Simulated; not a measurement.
# Li2Se: equation of state

One table from this session's results is given with a row withheld; the runs are named, their logs left out.

Computed with an electronic-structure code (DFT LDA, scalar-relativistic, unless a step's input says otherwise).

## The structure to begin with

Symmetry: Fm-3m, No. 225, cubic system. The conventional cell has a = 6.005 Å, b = 6.005 Å, c = 6.005 Å, α = 90.00°, β = 90.00°, γ = 90.00°. Li (site symmetry -43m) is surrounded by 4 Se at 2.60 Å. Se (site symmetry m-3m) is surrounded by 8 Li at 2.60 Å.

Coordinates:

```
Li Se
1.0
     0.00000    3.00250    3.00250
     3.00250    0.00000    3.00250
     3.00250    3.00250    0.00000
Li Se
2 1
Direct
  0.25000 0.25000 0.25000
  0.75000 0.75000 0.75000
  0.00000 0.00000 0.00000
```

Atoms are numbered in the order of the input: Li1, Li2, Se3.

Set-up of the first run:

The input, input.yaml:

```yaml
crystal:
  lattice:
    - [0.0, 2.9619207013, 2.9619207013]
    - [2.9619207013, 0.0, 2.9619207013]
    - [2.9619207013, 2.9619207013, 0.0]
  atoms:
    - { symbol: Li, position: [0.25, 0.25, 0.25] }
    - { symbol: Li, position: [0.75, 0.75, 0.75] }
    - { symbol: Se, position: [0.0, 0.0, 0.0] }
kpoints:
  mp_grid: { grid: [9, 9, 9] }
  band_path:
    path:
      - [0.0, 0.0, 0.0]
      - [0.5, 0.0, 0.5]
      - [0.625, 0.25, 0.625]
      - [0.375, 0.375, 0.75]
      - [0.0, 0.0, 0.0]
      - [0.5, 0.5, 0.5]
      - [0.5, 0.25, 0.75]
      - [0.5, 0.0, 0.5]
    npoints: 5
scf:
  occupations: { method: fermi_dirac, width: 0.03 }
hamiltonian:
  xc: lda
  pseudopotentials: { kind: all_electron, lapw: { basis_error: 0.001 } }
output:
  forces: true
  stress: true
  eigenvalues: true
```

Command:

```sh
> dft run input.yaml --threads 1 --pin off --max-ram 4096MiB --backend cpu --events-out ev --progress --plain --runs-dir out
```

Among the steps run: Volume × 0.96, LAPW; Volume × 0.96, PAW; Volume × 0.96, crystal datasets; Volume × 0.99, LAPW; Volume × 0.99, PAW; Volume × 0.99, crystal datasets; Volume × 1.02, LAPW; Volume × 1.02, PAW; Volume × 1.02, crystal datasets; Volume × 1.06, LAPW; Volume × 1.06, PAW; Volume × 1.06, crystal datasets.

One table of the session follows, with a row left open; its other results are not shown here.

It belongs to the step «The equation of state». 

| method | volume (Å³/atom) | pressure (GPa) | gap on the k mesh (eV) |
| --- | --- | --- | --- |
| LAPW | 17.323 | -1.33 | 2.86 |
| LAPW | 17.865 | -2.29 | 2.89 |
| LAPW | 18.406 | -3.11 | 2.91 |
| LAPW | 19.128 | -4.02 | 2.93 |
| PAW | 17.323 | -1.36 | 2.86 |
| PAW | 17.865 | ? | ? |
| PAW | 18.406 | -3.13 | 2.91 |
| PAW | 19.128 | -4.03 | 2.93 |
| crystal datasets | 17.323 | -1.33 | 2.86 |
| crystal datasets | 17.865 | -2.29 | 2.89 |
| crystal datasets | 18.406 | -3.11 | 2.91 |
| crystal datasets | 19.128 | -4.02 | 2.93 |

**Question.** Estimate the row for PAW, 17.865.

The run gave: pressure (GPa): -2.31; gap on the k mesh (eV): 2.89. In the column «pressure (GPa)» it lies between crystal datasets, 18.406 (-3.11) and LAPW, 17.865 (-2.29).

To keep in mind: Warnings in the runs' records: crystal datasets made.

Run times: 12 timed runs behind this (inputs of 3 atoms) needed 2.3 to 5.9 s of wall time each (median 3.6 s), on one thread of Arm Neoverse V2. The hosts were shared with other jobs. The program was a development build.
